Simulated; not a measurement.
# Two inputs for BaCeO₃

This input was run with an electronic-structure code:

```yaml
crystal:
  lattice:
    - [3.1308955024, 1.8076233611, 5.0999993233]
    - [-3.1308955024, 1.8076233611, 5.0999993233]
    - [0.0, -3.6152467222, 5.0999993233]
  atoms:
    - { symbol: Ba, position: [0.25, 0.25, 0.25] }
    - { symbol: Ba, position: [0.75, 0.75, 0.75] }
    - { symbol: Ce, position: [0.0, 0.0, 0.0] }
    - { symbol: Ce, position: [0.5, 0.5, 0.5] }
    - { symbol: O, position: [0.8224315074, 0.6775684926, 0.25] }
    - { symbol: O, position: [0.25, 0.8224315074, 0.6775684926] }
    - { symbol: O, position: [0.6775684926, 0.25, 0.8224315074] }
    - { symbol: O, position: [0.1775684926, 0.3224315074, 0.75] }
    - { symbol: O, position: [0.75, 0.1775684926, 0.3224315074] }
    - { symbol: O, position: [0.3224315074, 0.75, 0.1775684926] }
kpoints:
  mp_grid: { grid: [4, 4, 4] }
scf:
  occupations: { method: fermi_dirac, width: 0.02 }
hamiltonian:
  xc: rpbe
  pseudopotentials: { kind: paw }
output:
  forces: true
  stress: true
  populations: true
  efg:
    quadrupole_moments_barn: { Ba: 0.236, O: -0.02558 }
    contact_densities: true
```

```sh
dft run input.yaml --threads 1 --pin off --max-ram 3072MiB --backend cpu --events-out ev --progress --plain --runs-dir out
```

It converged. Of its output the block on the nuclei alone is shown, without the SCF iterations, energies, forces and stress (one atom of each set):

```
--- PAW observables at the nuclei: V_zz in 10²¹ V/m², potentials from the cell's mean, atoms counted from 1 ---
  atom   1  Ba V_zz =    +8.999025   η = 0.0000   by run symmetry: allowed   C_q = +51.3525 MHz
            electrostatic potential = -9625.830082 V   contact ρ = 2066537.630286 e/Å³
  atom   3  Ce V_zz =    +3.926789   η = 0.0000   by run symmetry: allowed
            electrostatic potential = -10133.716198 V   contact ρ = 2444731.987438 e/Å³
  atom   5  O  V_zz =    +0.918073   η = 0.2444   by run symmetry: allowed   C_q = -0.5678 MHz
            electrostatic potential = -627.458582 V   contact ρ = 2163.020688 e/Å³
```

Question: Can these gradients be trusted, and how do they compare with a run on standard settings?

Answer: As results of these settings, within the limits told below. Against the standard input the change is `hamiltonian.xc`: pbe → rpbe. A site carries the number of its first atom; V_zz in 10²¹ V/m².

```
site  atom  V_zz standard  η standard  V_zz here  η here
  Ba     1           9.18        0.00       9.00    0.00
  Ce     3           3.99        0.00       3.93    0.00
   O     5           1.11        0.52       0.92    0.24
```

The largest change of V_zz is on O, from 1.11 to 0.92. In per cent, |V_zz| changes by -2 on Ba, -2 on Ce, -17 on O (all sites that start above 0.5). Where |V_zz| stays above 0.1, η moves most on O, from 0.52 to 0.24. Its pressure is 4 GPa, against 1 GPa in the reference run.

On the reference run: Without spin–orbit coupling the gradients at and beside Ce can be off by some per cent, at some sites by more.

Of two timed runs behind this (inputs of 10 atoms), the shorter needed 11 s of wall time and the longer 41 s, on one thread of Intel Xeon Platinum 8488C (Sapphire Rapids). The hosts were shared, and the program was a development build.
